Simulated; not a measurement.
Crystal: HgTe (Coloradoite).

```
Hg Te
1.0
     0.00000    3.21450    3.21450
     3.21450    0.00000    3.21450
     3.21450    3.21450    0.00000
Hg Te
1 1
Direct
  0.00000 0.00000 0.00000
  0.75000 0.75000 0.75000
```

```yaml
Program: an electronic-structure code
Task: relaxation of cell and atoms
Functional: RPBE
Potentials_or_basis: built-in PAW
Cutoff: "420 eV (not typed: the program's choice for these potentials)"
k_mesh: 7 × 7 × 7
Occupations: fermi-dirac, width 0.05 eV
Spin: no spin polarisation
```

At the start: volume 33.22 Å³/atom.

Question: How do energy, volume and symmetry change on relaxing?

Answer: It ends after 5 steps and the volume is 38.59 Å³/atom (+16.2 %); space group F-43m (No. 216, to 0.05 Å).

Step by step:
```csv
step,energy change (eV),largest force (eV/Å),volume (Å³)
1,0.0000,0.0000,66.43
2,-0.1787,0.0000,76.63
3,-0.1789,0.0000,77.03
4,-0.1789,0.0000,77.18
5,-0.1806,0.0000,77.18
```

Final structure:
```
Hg Te
1.0
     0.00000    3.37922    3.37922
     3.37922    0.00000    3.37922
     3.37922    3.37922    0.00000
Hg Te
1 1
Direct
  0.00000 0.00000 0.00000
  0.75000 0.75000 0.75000
```

Caveat: the volume moved by over 15 %; the plane-wave basis is chosen anew once the cell has moved, so the energies of steps on either side of that aren't comparable; the volume moved by +16 % from the deposited cell, more than functionals usually miss; the PAW data sets come from PBE, with cores solved anew for the run's functional, which leaves a small shift of forces and pressure.

Time and hardware: a run of the RPBE cell relaxation behind this (2 atoms in its input) needed 8.7 s (wall time) on 2 threads of Intel Xeon Platinum 8375C (Ice Lake). Launch command: `dft run input.yaml --threads 2 --pin off --max-ram 5120MiB --backend cpu --events-out ev --progress --plain --runs-dir out`. The host was shared, so the time is rough. The program was a development build.
